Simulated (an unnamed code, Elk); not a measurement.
## ScAs: a sweep of one setting

```
Sc As
1.0
     0.00000    2.74350    2.74350
     2.74350    0.00000    2.74350
     2.74350    2.74350    0.00000
Sc As
1 1
Direct
  0.00000 0.00000 0.00000
  0.50000 0.50000 0.50000
```

Atom numbers follow the list: Sc1, As2.

The cell is COD entry 9008711, as deposited and not checked against the literature; nothing was relaxed. It differs from other determinations.

Sphere radii of the base run: Sc 2.39, As 2.39 bohr.

These are results of DFT, PBE, all-electron APW+lo, Dirac cores, scalar-relativistic bands (Elk 11.2.3 with local patches), not measurements.

Settings: a Γ-centred 9×9×9 k mesh, Fermi–Dirac smearing of 0.0544 eV, R·Kmax = 8 on the mean sphere radius, lmax = 10, no spin polarisation; the unnamed code's LAPW agrees with Elk's plain run of this crystal in finding no gap (where the two part, Elk's levels and gaps are left out). One setting is then changed at a time.

```json
{"k mesh": "9×9×9 (base)", "free energy less the base's (meV/atom)": "0.0", "Sc1 1s below the Fermi level (eV)": "4391.26", "charge in the sphere of Sc1 (e)": "19.090", "loops": "17", "basis size at Γ": "207"}
{"k mesh": "2×2×2", "free energy less the base's (meV/atom)": "?", "Sc1 1s below the Fermi level (eV)": "4391.14", "charge in the sphere of Sc1 (e)": "19.121", "loops": "17", "basis size at Γ": "207"}
{"k mesh": "4×4×4", "free energy less the base's (meV/atom)": "?", "Sc1 1s below the Fermi level (eV)": "4391.04", "charge in the sphere of Sc1 (e)": "19.088", "loops": "17", "basis size at Γ": "207"}
{"k mesh": "7×7×7", "free energy less the base's (meV/atom)": "0.3", "Sc1 1s below the Fermi level (eV)": "4391.13", "charge in the sphere of Sc1 (e)": "19.090", "loops": "17", "basis size at Γ": "207"}
{"k mesh": "13×13×13", "free energy less the base's (meV/atom)": "-0.3", "Sc1 1s below the Fermi level (eV)": "4391.22", "charge in the sphere of Sc1 (e)": "19.090", "loops": "17", "basis size at Γ": "207"}
```

**Question.** Fill in "free energy less the base's (meV/atom)" for the row "4×4×4".

**Answer.** 15.4.

**Question.** What belongs in the row "2×2×2", column "free energy less the base's (meV/atom)"?

**Answer.** 499.

Wall-clock with 2 atoms in the input: unnamed code, 23 s, on one thread of Intel Xeon Platinum 8488C (Sapphire Rapids), where recorded. Time covers all that its run computed. Some hosts were shared with other jobs. The unnamed code was a development build.
